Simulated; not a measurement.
TaSb2:

```
Ta Sb
1.0
     5.13767   -1.84888    0.00000
     5.13767    1.84888    0.00000
    -4.24569    0.00000    7.19933
Ta Sb
2 4
Direct
  0.15114 0.15114 0.18899
  0.84886 0.84886 0.81101
  0.59538 0.59538 0.88969
  0.40462 0.40462 0.11031
  0.85172 0.85172 0.46470
  0.14828 0.14828 0.53530
```

The cell is a database's computed one.

Base run:

```yaml
Program: an electronic-structure code
Functional: PBEsol
Potentials_or_basis: built-in PAW
Cutoff: "420 eV (not typed: the program's choice for these potentials)"
k_mesh: 8 × 8 × 4
Occupations: fermi-dirac, width 0.05 eV
Spin: no spin polarisation
```

Its results: band gap on the k mesh none (metal or under the smearing width); pressure -3.0 GPa; largest force 0.103 eV/Å.

Q: The run is repeated on the same cell with these changes: functional from PBEsol to LDA. What comes out?

A: Band gap on the k mesh none (metal or under the smearing width); pressure -5.4 GPa; largest force 0.167 eV/Å.

LDA binds more tightly than PBEsol, so the same cell stands under less pressure.

Caveats: the PAW data sets come from PBE, with cores solved anew for the run's functional, which leaves a small shift of forces and pressure; the density of states is complete only up to the lowest level of the last band computed.

Run times: of two timed runs behind this (inputs of 6 atoms), the shorter took 72 s of wall time and the longer 74 s, on 2 threads of Arm Neoverse V1. Launch command: `dft run input.yaml --threads 2 --pin off --max-ram 5632MiB --backend cpu --events-out ev --progress --plain --runs-dir out`. The hosts were shared with other jobs. The program was a development build.
